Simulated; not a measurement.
Input and command of a calculation (plane waves; scalar-relativistic PAW potentials unless the input names others):

```yaml
crystal:
  lattice:
    - [-2.825848392, 2.825848392, 2.825848392]
    - [2.825848392, -2.825848392, 2.825848392]
    - [2.825848392, 2.825848392, -2.825848392]
  atoms:
    - { symbol: Xx, position: [0.0, 0.0, 0.0], spin: 0.74 }
    - { symbol: Ga, position: [0.0, 0.0, 0.5] }
    - { symbol: Ga, position: [0.0, 0.5, 0.0] }
    - { symbol: Ga, position: [0.5, 0.0, 0.0] }
    - { symbol: Ga, position: [0.5, 0.5, 0.5] }
basis:
  ecutwfc: 420
kpoints:
  mp_grid: { grid: [10, 10, 10] }
hamiltonian:
  xc: pbe
scf:
  occupations: { method: gaussian, width: 0.1 }
  max_iter: 60
output:
  forces: true
  eigenvalues: true
  stress: true
magnetization:
  spin_polarized: true
```

```bash
dft run input.yaml --threads 1 --pin off --max-ram 2560MiB --backend cpu --events-out ev --progress --plain --runs-dir out
```

Task: Will this input run?

Result: The program refuses it, because of an unknown element (crystal.atoms[0].symbol: "Mn" → "Xx"). With the sound run's settings it is accepted.

Abridged log:
```
Error: YAML parse error: error: line 7 column 17: `Xx` is not an element symbol (H … Og, case-exact)
 --> <input>:7:17
  |
5 |     - [2.825848392, 2.825848392, -2.825848392]
6 |   atoms:
7 |     - { symbol: Xx, position: [0.0, 0.0, 0.0], spin: 0.74 }
  |                 ^ `Xx` is not an element symbol (H … Og, case-exact)
8 |     - { symbol: Ga, position: [0.0, 0.0, 0.5] }
9 |     - { symbol: Ga, position: [0.0, 0.5, 0.0] }
  |
```